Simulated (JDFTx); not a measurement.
# Na2Te (Fm-3m) in JDFTx: notebook, part 2 of 2

JDFTx 1.7.0 (patched build). Earlier steps stand in the parts before.

### Step 3. Relaxation of cell and atoms, LDA

Input file Na2Te.in:

```
lattice \
    0.0000000000     3.6570000000     3.6570000000 \
    3.6570000000     0.0000000000     3.6570000000 \
    3.6570000000     3.6570000000     0.0000000000
latt-scale 1.889726124626 1.889726124626 1.889726124626
coords-type Lattice
ion Te     0.0000000000     0.0000000000     0.0000000000 1
ion Na     0.7500000000     0.7500000000     0.7500000000 1
ion Na     0.2500000000     0.2500000000     0.2500000000 1

ion-species pseudo/Te.upf
ion-species pseudo/Na.upf
elec-cutoff 44 352
elec-ex-corr lda-PW
kpoint-folding 6 6 6
elec-smearing Fermi 0.0018374661
elec-n-bands 24
electronic-SCF nIterations 100 energyDiffThreshold 1e-09
electronic-minimize nIterations 30 energyDiffThreshold 1e-7
forces-output-coords Cartesian
lattice-minimize nIterations 40 energyDiffThreshold 1e-6

dump-name run.$VAR
dump End Ecomponents EigStats BandEigs Kpoints Forces Stress ElecDensity Dtot KEdensity
```

Potentials or basis: PseudoDojo-SR-LDA-0.4.1-standard with smoothed tails.

Started as:

```sh
> jdftx -c 2 -i Na2Te.in -o Na2Te.out
```

What it wrote:

```text
*************** JDFTx 1.7.0 (patched build) ***************

Input parsed successfully to the following command list (including defaults):
[... the input with its defaults ...]

---------- Setting up symmetries ----------

Found 48 point-group symmetries of the bravais lattice
Found 48 space-group symmetries with basis
Applied RMS atom displacement 0 bohrs to make symmetries exact.

---------- Initializing the Grid ----------
R =
[            0      6.91073      6.91073  ]
[      6.91073            0      6.91073  ]
[      6.91073      6.91073            0  ]
unit cell volume = 660.087
G =
[  -0.454596   0.454596   0.454596  ]
[   0.454596  -0.454596   0.454596  ]
[   0.454596   0.454596  -0.454596  ]
Minimum fftbox size, Smin = [  84  84  84  ]
Chosen fftbox size, S = [  84  84  84  ]

---------- Initializing tighter grid for wavefunction operations ----------
R =
[            0      6.91073      6.91073  ]
[      6.91073            0      6.91073  ]
[      6.91073      6.91073            0  ]
unit cell volume = 660.087
G =
[  -0.454596   0.454596   0.454596  ]
[   0.454596  -0.454596   0.454596  ]
[   0.454596   0.454596  -0.454596  ]
Minimum fftbox size, Smin = [  60  60  60  ]
Chosen fftbox size, S = [  60  60  60  ]

---------- Exchange Correlation functional ----------
Initalized Slater LDA exchange.
Initalized Perdew-Wang LDA correlation.

---------- Setting up pseudopotentials ----------
Width of ionic core gaussian charges (only for fluid interactions / plotting) set to 0

Reading pseudopotential file 'pseudo/Te.upf':
  'Te' pseudopotential, 'SLA  PW   NOGX NOGC' functional
  Generated using ONCVPSP code by D. R. Hamann
  16 valence electrons, 3 orbitals, 6 projectors, 1001 radial grid points, with lMax = 2
    4D    l: 2   occupation: 10.0   eigenvalue: -1.532468
    5S    l: 0   occupation:  2.0   eigenvalue: -0.564382
    5P    l: 1   occupation:  4.0   eigenvalue: -0.224579
  Core radius for overlap checks: 2.04 bohrs.

Reading pseudopotential file 'pseudo/Na.upf':
  'Na' pseudopotential, 'SLA  PW   NOGX NOGC' functional
  Generated using ONCVPSP code by D. R. Hamann
  9 valence electrons, 3 orbitals, 4 projectors, 1001 radial grid points, with lMax = 1
    2S    l: 0   occupation:  2.0   eigenvalue: -2.070187
    2P    l: 1   occupation:  6.0   eigenvalue: -1.059373
    3S    l: 0   occupation:  1.0   eigenvalue: -0.103610
  Core radius for overlap checks: 1.48 bohrs.

Initialized 2 species with 3 total atoms.

Folded 1 k-points by 6x6x6 to 216 k-points.

---------- Setting up k-points, bands, fillings ----------
Reduced to 16 k-points under symmetry.
Computing the number of bands and number of electrons
Calculating initial fillings.
nElectrons:  34.000000   nBands: 24   nStates: 16

----- Setting up reduced wavefunction bases (one per k-point) -----
average nbasis = 9201.495 , ideal nbasis = 9201.836

---------- Setting up ewald sum ----------
Optimum gaussian width for ewald sums = 2.933634 bohr.
Real space sum over 1331 unit cells with max indices [  5  5  5  ]
Reciprocal space sum over 3375 terms with max indices [  7  7  7  ]

---------- Allocating electronic variables ----------
Initializing wave functions:  linear combination of atomic orbitals
Note: number of bands (24) exceeds available atomic orbitals (19)
Te pseudo-atom occupations:   s ( 2 )  p ( 4 )  d ( 10 )
Na pseudo-atom occupations:   s ( 2 1 )  p ( 6 )
	FillingsUpdate:  mu: +0.174903190  nElectrons: 34.000000
LCAOMinimize: Iter:   0  F: -184.7310605174007492  |grad|_K:  2.639e-03  alpha:  1.000e+00
	FillingsUpdate:  mu: +0.152044216  nElectrons: 34.000000
LCAOMinimize: Iter:   1  F: -184.7528156807701123  |grad|_K:  5.671e-05  alpha:  6.074e-01  linmin: -1.676e-01  cgtest:  7.964e-01
LCAOMinimize: Encountered beta<0, resetting CG.
[... 4 lines of inner loops ...]
LCAOMinimize: Encountered beta<0, resetting CG.
	FillingsUpdate:  mu: +0.151599708  nElectrons: 34.000000
LCAOMinimize: Iter:   4  F: -184.7528253538573040  |grad|_K:  4.875e-08  alpha:  7.007e-01  linmin: -2.776e-03  cgtest:  1.230e-02
LCAOMinimize: Converged (|Delta F|<1.000000e-06 for 2 iters).

--------- Lattice Minimization ---------

-------- Electronic minimization -----------
Will mix electronic density at each iteration.
	FillingsUpdate:  mu: +0.151599708  nElectrons: 34.000000
	FillingsUpdate:  mu: +0.142570977  nElectrons: 34.000000
SCF: Cycle:  0   F: -184.778104326296756   dF: -2.528e-02   |Residual|: 7.166e-02   |deigs|: 9.495e-02
	FillingsUpdate:  mu: +0.134274382  nElectrons: 34.000000
SCF: Cycle:  1   F: -184.791305653664665   dF: -1.320e-02   |Residual|: 2.651e-02   |deigs|: 2.185e-02
	FillingsUpdate:  mu: +0.129402194  nElectrons: 34.000000
SCF: Cycle:  2   F: -184.793462361238170   dF: -2.157e-03   |Residual|: 3.691e-03   |deigs|: 1.233e-02
	FillingsUpdate:  mu: +0.129375301  nElectrons: 34.000000
SCF: Cycle:  3   F: -184.793464621912904   dF: -2.261e-06   |Residual|: 7.384e-04   |deigs|: 5.015e-04
	FillingsUpdate:  mu: +0.129322303  nElectrons: 34.000000
SCF: Cycle:  4   F: -184.793465262090422   dF: -6.402e-07   |Residual|: 3.740e-04   |deigs|: 1.761e-04
	FillingsUpdate:  mu: +0.129317629  nElectrons: 34.000000
SCF: Cycle:  5   F: -184.793465358491403   dF: -9.640e-08   |Residual|: 1.034e-04   |deigs|: 1.401e-04
	FillingsUpdate:  mu: +0.129319657  nElectrons: 34.000000
[... 39 lines left out ...]
# Energy components:
   Eewald =      -92.4260089248314785
       EH =       70.5495754004907383
     Eloc =     -190.1331830710867905
      Enl =      -58.5270395652928954
      Exc =      -37.6212844489863016
 Exc_core =       11.1682252700921172
       KE =      112.1962499598471794
-------------------------------------
     Etot =     -184.7934653797674400
       TS =        0.0000000000273588
-------------------------------------
        F =     -184.7934653797948101

LatticeMinimize: Iter:   0  F: -184.793465379794810  |grad|_K:  7.160e-03

#--- Lowdin population analysis ---
# oxidation-state Te -1.045
# oxidation-state Na +0.562 +0.562

-------- Electronic minimization -----------
Will mix electronic density at each iteration.
	FillingsUpdate:  mu: +0.129325203  nElectrons: 34.000000
	FillingsUpdate:  mu: +0.129715312  nElectrons: 34.000000
SCF: Cycle:  0   F: -184.793516133540805   dF: -2.045e-06   |Residual|: 2.034e-04   |deigs|: 1.135e-05
	FillingsUpdate:  mu: +0.129736538  nElectrons: 34.000000
SCF: Cycle:  1   F: -184.793516242940427   dF: -1.094e-07   |Residual|: 7.098e-05   |deigs|: 5.858e-05
	FillingsUpdate:  mu: +0.129748565  nElectrons: 34.000000
SCF: Cycle:  2   F: -184.793516259654552   dF: -1.671e-08   |Residual|: 1.960e-05   |deigs|: 3.237e-05
	FillingsUpdate:  mu: +0.129748602  nElectrons: 34.000000
SCF: Cycle:  3   F: -184.793516259958665   dF: -3.041e-10   |Residual|: 1.348e-05   |deigs|: 3.840e-06
	FillingsUpdate:  mu: +0.129749684  nElectrons: 34.000000
SCF: Cycle:  4   F: -184.793516260059221   dF: -1.006e-10   |Residual|: 3.079e-06   |deigs|: 3.695e-06
SCF: Converged (|Delta E|<1.000000e-09 for 2 iters).

Setting wave functions to eigenvectors of Hamiltonian
LatticeMinimize: 	Wolfe criterion not satisfied: alpha: 1  (E-E0)/|gdotd0|: -0.992499  gdotd/gdotd0: 0.983343 (taking cubic step)

-------- Electronic minimization -----------
Will mix electronic density at each iteration.
	FillingsUpdate:  mu: +0.129749684  nElectrons: 34.000000
	FillingsUpdate:  mu: +0.130531945  nElectrons: 34.000000
SCF: Cycle:  0   F: -184.793615263557740   dF: -8.300e-06   |Residual|: 4.017e-04   |deigs|: 2.563e-05
	FillingsUpdate:  mu: +0.130573433  nElectrons: 34.000000
SCF: Cycle:  1   F: -184.793615606326824   dF: -3.428e-07   |Residual|: 1.472e-04   |deigs|: 1.133e-04
	FillingsUpdate:  mu: +0.130599395  nElectrons: 34.000000
SCF: Cycle:  2   F: -184.793615673908533   dF: -6.758e-08   |Residual|: 4.249e-05   |deigs|: 7.012e-05
	FillingsUpdate:  mu: +0.130598760  nElectrons: 34.000000
SCF: Cycle:  3   F: -184.793615674675635   dF: -7.671e-10   |Residual|: 2.392e-05   |deigs|: 4.248e-06
	FillingsUpdate:  mu: +0.130600695  nElectrons: 34.000000
SCF: Cycle:  4   F: -184.793615674950672   dF: -2.750e-10   |Residual|: 5.496e-06   |deigs|: 2.231e-06
SCF: Converged (|Delta E|<1.000000e-09 for 2 iters).

Setting wave functions to eigenvectors of Hamiltonian
LatticeMinimize: 	Wolfe criterion not satisfied: alpha: 3  (E-E0)/|gdotd0|: -2.93174  gdotd/gdotd0: 0.951494 (taking cubic step)

-------- Electronic minimization -----------
Will mix electronic density at each iteration.
	FillingsUpdate:  mu: +0.130600695  nElectrons: 34.000000
	FillingsUpdate:  mu: +0.132175509  nElectrons: 34.000000
SCF: Cycle:  0   F: -184.793803417755583   dF: -3.339e-05   |Residual|: 8.038e-04   |deigs|: 8.890e-05
	FillingsUpdate:  mu: +0.132258293  nElectrons: 34.000000
SCF: Cycle:  1   F: -184.793804765169426   dF: -1.347e-06   |Residual|: 2.945e-04   |deigs|: 2.260e-04
	FillingsUpdate:  mu: +0.132310203  nElectrons: 34.000000
SCF: Cycle:  2   F: -184.793805033827425   dF: -2.687e-07   |Residual|: 8.535e-05   |deigs|: 1.405e-04
	FillingsUpdate:  mu: +0.132308956  nElectrons: 34.000000
SCF: Cycle:  3   F: -184.793805036952818   dF: -3.125e-09   |Residual|: 4.741e-05   |deigs|: 8.102e-06
	FillingsUpdate:  mu: +0.132312715  nElectrons: 34.000000
SCF: Cycle:  4   F: -184.793805038132064   dF: -1.179e-09   |Residual|: 1.091e-05   |deigs|: 3.728e-06
	FillingsUpdate:  mu: +0.132311834  nElectrons: 34.000000
SCF: Cycle:  5   F: -184.793805038321608   dF: -1.895e-10   |Residual|: 6.576e-06   |deigs|: 2.611e-06
	FillingsUpdate:  mu: +0.132312138  nElectrons: 34.000000
[... 293 lines left out ...]
# Energy components:
   Eewald =      -95.0497153218176010
       EH =       68.7467969244787867
     Eloc =     -185.7412277289212454
      Enl =      -58.5143869476900917
      Exc =      -37.6514352030776465
 Exc_core =       11.1682251957435330
       KE =      112.2467161421899249
-------------------------------------
     Etot =     -184.7950269390942708
       TS =        0.0000000000031796
-------------------------------------
        F =     -184.7950269390974540

LatticeMinimize: Iter:   5  F: -184.795026939097454  |grad|_K:  1.582e-06  alpha:  1.000e+00  linmin:  1.000e+00
LatticeMinimize: Converged (|Delta F|<1.000000e-06 for 2 iters).

#--- Lowdin population analysis ---
# oxidation-state Te -1.051
# oxidation-state Na +0.564 +0.564

Dumping 'run.eigStats' ...
	eMin: -1.735211 at state 0 ( [ +0.000000 +0.000000 +0.000000 ] spin 0 )
	HOMO: +0.115641 at state 0 ( [ +0.000000 +0.000000 +0.000000 ] spin 0 )
	mu  : +0.155659
	LUMO: +0.191093 at state 0 ( [ +0.000000 +0.000000 +0.000000 ] spin 0 )
	eMax: +0.529512 at state 11 ( [ +0.000000 +0.333333 -0.333333 ] spin 0 )
	HOMO-LUMO gap: +0.075453
	Optical gap  : +0.075453 at state 0 ( [ +0.000000 +0.000000 +0.000000 ] spin 0 )
Done!
[note: mu as printed may lie anywhere between the filled and the empty levels]
```

Run time: 4.2 min. Hardware: 2 threads of Arm Neoverse V2, shared host; peak memory 0.26 GiB.

Results:

| Property | Result |
| --- | --- |
| Free energy | -5028.5289 eV |
| Relaxed volume | 29.98 Å³/atom |
| Relaxed cell | a = 5.029 Å, b = 5.029 Å, c = 5.029 Å, α = 60.00°, β = 60.00°, γ = 60.00° |
| Space group after relaxing (to 0.05 Å) | Fm-3m (No. 225) |
| Energy gained by relaxing | 14.2 meV/atom |
| Ionic steps | 6 |
| Pressure after relaxing | 0.0 GPa |
| Band gap on the k mesh | 2.05 eV, direct |
| Loewdin charges | Te -1.05; Na +0.56 e |

Step by step:
```tsv
step	energy change (eV)	largest force (eV/Å)	pressure (GPa)	volume (Å³)
1	0.0000	0.0000	-1.60	97.81
2	-0.0092	0.0000	-1.45	96.84
3	-0.0420	0.0000	0.20	89.18
4	-0.0425	0.0000	-0.01	89.97
5	-0.0425	0.0000	0.00	89.94
6	-0.0425	0.0000	0.00	89.94
```

Final structure:
```
CELL_PARAMETERS angstrom
0.00000 3.55605 3.55605
3.55605 0.00000 3.55605
3.55605 3.55605 0.00000
ATOMIC_POSITIONS crystal
Te 0.00000 0.00000 0.00000
Na 0.75000 0.75000 0.75000
Na 0.25000 0.25000 0.25000
```

Caveat: the plane waves are those of the starting cell, so after so large a change of volume the result is rough; spin-orbit coupling is left out, which moves the levels of the heavy elements.
